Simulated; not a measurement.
Runs of the program on NiO2. Symmetry: P-3m1, No. 164, trigonal system. The conventional cell has a = 2.799 Å, b = 2.799 Å, c = 4.618 Å, α = 90.00°, β = 90.00°, γ = 120.00°. Around Ni (site symmetry -3m) lie 6 O at 1.88 Å. Around O (site symmetry 3m) lie 3 Ni at 1.88 Å. The cell comes from a database or a generator and needn't be the stable form of this composition.

```csv
level,gap on the mesh (eV),pressure (GPa),moment (μB),relaxed volume (Å³/atom)
RPBE,1.19,0.0,0.00,13.42
RPBE+D4,0.82,0.0,0.00,9.83
revPBE+D3(BJ),0.85,0.0,0.00,9.99
PBEsol,(b),0.0,0.00,(a)
PBEsol+D4,(c),0.0,0.00,9.68
```

Alike in all rows: task relaxation of cell and atoms; potentials or basis built-in PAW; spin collinear, ferromagnetic start; cell relaxed; k mesh 11 × 11 × 6; cutoff (eV) 420; smearing fermi-dirac 0.05 eV.

Fill in the values left out.

(a) 10.93; (b) 1.02; (c) 0.80.

Caveats: odd divisions of the mesh miss points on the zone boundary, where band edges often lie, so the gap on the mesh can be too wide; the plane-wave basis is chosen anew once the cell has moved, so the energies of steps on either side of that aren't comparable; the PAW data sets come from PBE, with cores solved anew for the run's functional, which leaves a small shift of forces and pressure; the starting moments weren't kept; the volume moved by over 15 % (some runs).

A k mesh can miss the band edges.

Runs at the PBE level aren't shown here.

Wall times with 3 atoms in the input: revPBE+D3(BJ) cell relaxation, 91 s; PBEsol+D4 cell relaxation, 95 s; RPBE+D4 cell relaxation, 95 s; PBEsol cell relaxation, 2.8 min; RPBE cell relaxation, 6.3 min. They ran on 2 threads of Intel Xeon at 2.5 GHz (Skylake/Cascade Lake). Each time covers all that its run computed. The hosts were shared, so the times are rough. The program was a development build.
